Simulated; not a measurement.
ZnSO4, space group F-43m, a charge-density difference against the sublattices

With the program through its Python package.

Run as a notebook:

```python
import warnings

import dft as az
import numpy as np
```

```python
vectors0 = np.array([
    [0.0, 3.87280398, 3.87280398],
    [3.87280398, 0.0, 3.87280398],
    [3.87280398, 3.87280398, 0.0],
])
sites = [
    ("Zn", (0.25, 0.25, 0.25)),
    ("S", (0.0, 0.0, 0.0)),
    ("O", (0.67512042, 0.10829319, 0.10829319)),
    ("O", (0.10829319, 0.10829319, 0.67512042)),
    ("O", (0.10829319, 0.10829319, 0.10829319)),
    ("O", (0.10829319, 0.67512042, 0.10829319)),
]


def on_lattice(cell):
    crystal = az.Crystal(lattice=az.Lattice.of(cell))
    for symbol, position in sites:
        crystal = crystal.atom(symbol, position)
    return crystal
```

```python
warnings.simplefilter("ignore", az.DeckWarning)
```

```python
def solve(crystal):
    return (
        crystal.calculation()
        .functional("PBEsol")
        .scf(tolerance=1e-08, self_checks="low")
        .occupations("methfessel_paxton", width=0.15)
        .basis(460, grid_basis="typed")
        .kpoints(4, 4, 4)
        .density()
        .run(threads=1)
    )
```

```python
whole = solve(on_lattice(vectors0))
difference = whole.density().channels[0].density_e_per_ang3.copy()
binding = whole.report["free_energy_ev"]
for element in ["Zn", "S", "O"]:
    part = az.Crystal(lattice=az.Lattice.of(vectors0))
    for symbol, position in sites:
        if symbol == element:
            part = part.atom(symbol, position)
    alone = solve(part)
    difference -= alone.density().channels[0].density_e_per_ang3
    binding -= alone.report["free_energy_ev"]
    print(f"{element} sublattice: {alone.report['n_electrons']:g} electrons, {alone.report['n_iterations']} iterations")
```

    Zn sublattice: 12 electrons, 5 iterations
    S sublattice: 6 electrons, 6 iterations
    O sublattice: 24 electrons, 8 iterations

```python
voxel = abs(np.linalg.det(vectors0)) / difference.size
print(f"energy of the crystal less its unpolarised sublattices: {binding / len(sites):.4f} eV/atom")
print(f"net charge of the difference {difference.sum() * voxel:.5f} e, charge moved {0.5 * np.abs(difference).sum() * voxel:.3f} e")
print(f"extremes {difference.min():.4f} and {difference.max():.4f} e/A^3")
for (symbol, position) in sites:
    index = tuple(int(round(p * n)) % n for p, n in zip(position, difference.shape))
    print(f"  change of the pseudo-density at the grid point nearest {symbol}: {difference[index]:+.4f} e/A^3")
profile = difference.mean(axis=(0, 1))
print("planar mean along the third vector:", np.round(profile[:: max(len(profile) // 12, 1)], 4))
```

    energy of the crystal less its unpolarised sublattices: -4.6988 eV/atom
    net charge of the difference 0.00000 e, charge moved 1.870 e
    extremes -0.3602 and 0.6275 e/A^3
      change of the pseudo-density at the grid point nearest Zn: +0.6275 e/A^3
      change of the pseudo-density at the grid point nearest S: -0.0072 e/A^3
      change of the pseudo-density at the grid point nearest O: +0.1017 e/A^3
      change of the pseudo-density at the grid point nearest O: +0.1017 e/A^3
      change of the pseudo-density at the grid point nearest O: +0.0881 e/A^3
      change of the pseudo-density at the grid point nearest O: +0.1017 e/A^3
    planar mean along the third vector: [ 0.0077  0.0346  0.018   0.0037 -0.0111 -0.0207 -0.0124  0.0016  0.0105
      0.0098  0.006  -0.0064 -0.0322 -0.0101]

What to keep in mind:
- These settings explore the input space; cutoff and mesh may be short of convergence.
- Densities and potentials on the grid are those of the valence electrons, and inside the cores they hang on the potentials used.
- The structure comes from a database of computed cells and needn't be a stable or known phase.
- Charge moved counts every rearrangement, bonding and polarisation too, and is no transfer between atoms; the bare sublattices are artificial references. Values near the nuclei depend on the potentials.
- It ran for 4.6 s on 1 thread of Arm Neoverse V2, with other jobs on the host, peak memory 0.38 GiB.

(Lines on the test bed's own set-up are left out of the output.)
